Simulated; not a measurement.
**SbO2: the band gap up the ladder of functionals**

One table from this session's results is given with a row withheld; the runs are named, their logs left out.

The runs shown are made with an electronic-structure code. PAW datasets, plane waves. Computed at 0 K without zero-point motion; spin polarisation is off.

### Starting point

The cell was relaxed beforehand with r2SCAN.

The symmetry is C2/c (No. 15, monoclinic); conventional cell a = 12.125 Å, b = 4.864 Å, c = 5.405 Å, β = 104.2°, 12.88 Å³ an atom. Around Sb lie 4 O at 2.03–2.21 Å; around Sb lie 6 O at 1.97–2.02 Å; around O lie 3 Sb at 2.02–2.21 Å; around O lie 2 Sb at 1.97 Å.

Structure file:

```cif
data_structure
_symmetry_space_group_name_H-M 'P 1'
_symmetry_Int_Tables_number 1
_cell_length_a 6.5323
_cell_length_b 6.5323
_cell_length_c 5.4054
_cell_angle_alpha 103.177
_cell_angle_beta 103.177
_cell_angle_gamma 43.716
_cell_volume 154.52
loop_
_atom_site_label
_atom_site_type_symbol
_atom_site_fract_x
_atom_site_fract_y
_atom_site_fract_z
_atom_site_occupancy
Sb1 Sb 0.28756 0.71244 0.25000 1
Sb2 Sb 0.71244 0.28756 0.75000 1
Sb3 Sb 0.00000 0.50000 0.50000 1
Sb4 Sb 0.50000 0.00000 0.00000 1
O1 O 0.31861 0.49386 0.53432 1
O2 O 0.50614 0.68139 0.96568 1
O3 O 0.68139 0.50614 0.46568 1
O4 O 0.49386 0.31861 0.03432 1
O5 O 0.75593 0.85926 0.32393 1
O6 O 0.14074 0.24407 0.17607 1
O7 O 0.24407 0.14074 0.67607 1
O8 O 0.85926 0.75593 0.82393 1
```

The first run:

File input.yaml:

```yaml
crystal:
  lattice:
    - [6.0626504803, -2.4320384239, 0.0074992055]
    - [6.0626504803, 2.4320384239, 0.0074992055]
    - [-1.3341908644, 0.0, 5.2382077566]
  atoms:
    - { symbol: Sb, position: [0.2875564716, 0.7124435284, 0.25] }
    - { symbol: Sb, position: [0.7124435284, 0.2875564716, 0.75] }
    - { symbol: Sb, position: [0.0, 0.5, 0.5] }
    - { symbol: Sb, position: [0.5, 0.0, 0.0] }
    - { symbol: O, position: [0.3186126393, 0.4938585702, 0.534319696] }
    - { symbol: O, position: [0.5061414298, 0.6813873607, 0.965680304] }
    - { symbol: O, position: [0.6813873607, 0.5061414298, 0.465680304] }
    - { symbol: O, position: [0.4938585702, 0.3186126393, 0.034319696] }
    - { symbol: O, position: [0.75593449, 0.8592633216, 0.3239258711] }
    - { symbol: O, position: [0.1407366784, 0.24406551, 0.1760741289] }
    - { symbol: O, position: [0.24406551, 0.1407366784, 0.6760741289] }
    - { symbol: O, position: [0.8592633216, 0.75593449, 0.8239258711] }
kpoints:
  mp_grid: { grid: [6, 6, 6] }
  band_path:
    path:
      - [[0.0, 0.0, 0.0], [-0.2928134682625, 0.2928134682625, 1.284449169639e-18]]
      - [[-0.7071865317375, -0.2928134682625, 7.614000393384e-18], [-0.5, -0.5, 7.614000393384e-18], [0.0, 0.0, 0.0], [-0.5, -0.5, 0.5], [-0.730775719621, -0.269224280379, 0.5]]
      - [[-0.269224280379, 0.269224280379, 0.5], [-4.468603575668e-20, -1.903477207639e-20, 0.5], [0.0, 0.0, 0.0]]
      - [[-0.5, 3.2725448424e-17, 0.5], [0.0, 0.0, 0.0], [-0.5, 2.006699707028e-18, 2.42116008416e-17]]
    npoints: 10
hamiltonian:
  xc: pbe
scf:
  occupations: { method: fermi_dirac, width: 0.02 }
  n_extra_bands: 7
output:
  forces: true
  stress: true
  eigenvalues: true
  write_density: true
  write_potential: true
  elf: true
  volumetric_format: npy
```

Among the steps run: PBE band path; r2SCAN; HSE06 at the same geometry; PBE+SOC; PBE0.

One table of the session follows, with a row left open; its other results are not shown here.

| level | gap (eV) |
| --- | --- |
| PBE | 2.38 |
| r2SCAN | 2.82 |
| HSE06 | 3.51 |
| PBE+SOC | ? |
| PBE0 | 4.23 |

Q: Estimate the row for PBE+SOC from the others.

As computed: gap (eV): 2.36. In the column «gap (eV)» it is the lowest.

Meshes: PBE 6×6×6, r2SCAN 6×6×6, HSE06 4×4×4, PBE+SOC 6×6×6, PBE0 4×4×4

What this shows: The gap runs from 2.36 eV (PBE+SOC) to 4.23 eV (PBE0). Against HSE06, PBE is short by 1.13 eV, at 68 % of it, and r2SCAN 80 %. PBE0 lies 0.72 eV above HSE06, which differs from it by screening the long-range exchange.

Caveats from the session: Warnings in the runs' records: stress scf threshold loose, stress exchange threshold loose.

Run times: 5 timed runs behind this (inputs of 12 atoms) took 20 s to 2.2 min of wall time each (median 40 s), on one NVIDIA H100 GPU, with 2 threads of AMD EPYC 7R13 (Zen 3). For example: PBE band structure, 20 s; r2SCAN single point, 25 s; HSE06 single point, 2.1 min; PBE0 single point, 2.2 min. The times give a sense of scale, and aren't a controlled comparison. The hosts were shared with other jobs. The program was a development build.
